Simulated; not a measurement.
**How much does the functional matter for the cell of ZrRu?**

The starting cell is an entry of the Crystallography Open Database (1959):

```
Zr Ru
1.0
     3.25300    0.00000    0.00000
     0.00000    3.25300    0.00000
     0.00000    0.00000    3.25300
Zr Ru
1 1
Direct
  0.50000 0.50000 0.50000
  0.00000 0.00000 0.00000
```

Atoms and cell were relaxed at zero pressure with plane-wave PAW DFT (one set of PAW datasets, made under PBE, for all functionals; 420 eV; 10×10×10 Γ-centred mesh, fermi-dirac occupations of width 0.100 eV; no spin polarisation, no spin-orbit coupling, no dispersion correction), keeping the symmetry (Pm-3m, No. 221).

**Question.** What cells and energies do LDA, PBEsol, PBE give?

**Answer.** The relaxed conventional cells:

| functional | a (Å) | volume (Å³/atom) | formation energy (eV/atom) |
| --- | --- | --- | --- |
| LDA | 3.209 | 16.52 | -0.640 |
| PBEsol | 3.232 | 16.88 | -0.635 |
| PBE | 3.270 | 17.49 | -0.651 |
| the entry | 3.253 | 17.21 | – |

LDA gives the smallest volume and PBE the largest, 5.8 % more, the usual order, since LDA overbinds and PBE's gradient terms loosen the lattice. Against the entry's volume: LDA -4.0 %, PBEsol -1.9 %, PBE +1.6 %. No verdict is drawn from this: the entry is old or was flagged in a check, so the entry may be off as well as the functionals. The formation energies span 0.02 eV an atom, lowest under PBE.

Caveats: each relaxation keeps the start's symmetry, so a distorted cell may lie lower; computed cells are at 0 K with fixed nuclei, while the entry holds thermal expansion, often some tenths of a per cent in volume and more in soft crystals; formation energies are at zero smearing against the elements' usual phases under the same functional, gases as free molecules, uncorrected.

Run times: 4 timed runs behind this (inputs of 2 atoms) needed 5 to 6.1 s of wall time each, on 2 threads of Arm Neoverse V2. Launch command: `dft run input.yaml --threads 2 --pin off --max-ram 5632MiB --backend cpu --events-out ev --progress --plain --runs-dir out`. The hosts were shared with other jobs. The program was a development build.
